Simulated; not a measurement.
## What moves the pressure of NbRh?

```
CELL_PARAMETERS angstrom
2.84200 0.00000 0.00000
0.00000 2.84200 0.00000
0.00000 0.00000 3.80900
ATOMIC_POSITIONS crystal
Nb 0.00000 0.00000 0.00000
Rh 0.50000 0.50000 0.50000
```

Atom numbers follow the list: Nb1, Rh2.

The conventional cell has a = 2.842 Å, b = 2.842 Å, c = 3.809 Å, α = 90.00°, β = 90.00°, γ = 90.00°. Nb (atom 1) is surrounded by 8 Rh at 2.77 Å and 4 Nb at 2.84 Å. Rh (atom 2) is surrounded by 8 Nb at 2.77 Å and 4 Rh at 2.84 Å.

The cell comes from COD entry 2310202, which wasn't checked; take it as a given geometry.

Theory: DFT, PBE, all-electron LAPW, scalar-relativistic.

Settings: a Γ-centred 14×14×11 k mesh, Fermi–Dirac smearing of 0.05 eV, basis error target 1 meV/atom, no spin polarisation.

In this reference run the pressure is 7.6 GPa (positive in compression). Each change below is made alone, on the same k mesh, with fractional coordinates held unless an atom is moved; x, y and z are the Cartesian axes.

(1) Order the changes by the shift of the pressure, most negative first.
A. functional r2scan
B. no relativity
C. functional pbesol
D. atom 1 (Nb) moved by (0.1414, 0.1414, 0.0000) Å
E. z strained by +4 % at fixed volume
F. spin-orbit coupling on

Answers

(1) C (-8.3 GPa), A (-3.5 GPa), E (-0.5 GPa), F (+0.1 GPa), D (+2.1 GPa), B (+4.8 GPa).

Timing: 7 timed runs behind this (inputs of 2 atoms) needed 74 s to 16 min of wall time each (median 81 s), on one thread of Arm Neoverse V1 or Arm Neoverse V2. Launch command: `dft run input.yaml --threads 1 --pin off --max-ram 2048MiB --backend cpu --events-out ev --progress --plain --runs-dir out`. The hosts were shared with other jobs. The program was a development build.
